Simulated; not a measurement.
Computed with DFT PBE, scalar-relativistic, plane waves, PAW. Settings: cutoff 420 eV, Γ-centred meshes spaced at most about 0.3 Å⁻¹, and about 0.25 Å⁻¹ or finer for metals (2π included), Gaussian smearing. Spin is collinear.

Each guess is relaxed in cell and atoms at zero pressure, on a coarse mesh first where it starts far from rest and then on a converged one. The steps can't lower the symmetry of the start, but it can rise. Energies are static (0 K, no zero-point motion).

Two unrelaxed guesses for VF₂:

Guess 1. (collinear spin from parallel moments)

```cif
data_structure
_symmetry_space_group_name_H-M 'P4/mmm'
_symmetry_Int_Tables_number 123
_cell_length_a 2.5626
_cell_length_b 2.5626
_cell_length_c 5.2873
_cell_angle_alpha 90.000
_cell_angle_beta 90.000
_cell_angle_gamma 90.000
_cell_volume 34.72
loop_
_atom_site_label
_atom_site_type_symbol
_atom_site_symmetry_multiplicity
_atom_site_Wyckoff_symbol
_atom_site_fract_x
_atom_site_fract_y
_atom_site_fract_z
_atom_site_occupancy
V1 V 1 a 0.00000 0.00000 0.00000 1
F1 F 2 h 0.50000 0.50000 0.29500 1
```

Guess 2. (collinear spin from parallel moments)

```cif
data_structure
_symmetry_space_group_name_H-M 'Fd-3m:1'
_symmetry_Int_Tables_number 227
_cell_length_a 9.1704
_cell_length_b 9.1704
_cell_length_c 9.1704
_cell_angle_alpha 90.000
_cell_angle_beta 90.000
_cell_angle_gamma 90.000
_cell_volume 771.21
loop_
_atom_site_label
_atom_site_type_symbol
_atom_site_symmetry_multiplicity
_atom_site_Wyckoff_symbol
_atom_site_fract_x
_atom_site_fract_y
_atom_site_fract_z
_atom_site_occupancy
V1 V 8 a 0.50000 0.00000 0.50000 1
F1 F 16 c 0.62500 0.87500 0.37500 1
```

Question: Where do they end, and which end is lower?

Answer: Guess 2 ends lower, by 161 meV/atom. Guess 1: P4/mmm at 11.6 Å³/atom → P4/mmm at 13.8 Å³/atom; Guess 2: Fd-3m at 32.1 Å³/atom → Fd-3m (beta-cristobalite type) at 32.5 Å³/atom. Counting F atoms around V (those within 1.25 times the shortest such distance or 1.15 times the sum of covalent radii), the end of guess 1 has V 8 and the end of guess 2 has V 4. End of guess 1. Conventional cell: a = 2.661 Å, c = 5.852 Å. V is surrounded by 8 F at 2.21 Å and 4 V at 2.66 Å; F is surrounded by 4 V at 2.21 Å, 1 F at 2.31 Å and 4 F at 2.66 Å. End of guess 2. Conventional cell: a = 9.201 Å. V has 4 F at 1.99 Å; F is surrounded by 2 V at 1.99 Å.

Ends held by symmetry can be saddle points. Neither end is the lowest form computed: that has the rutile type, space group P4_2/mnm (No. 136), is reached from a cell as deposited in COD and lies 0.41 eV/atom below the better end. No dispersion correction is applied, so the spacing and binding between layers, chains or molecules are poorly described (P4/mmm), and this can change margins and order among such cells. In such compounds of V a zero gap at this level may well be an artefact, since no Hubbard U is applied. The magnetic state reached may not be the lowest. Some candidate types were left out of the draw beforehand, so a known form may be missing.
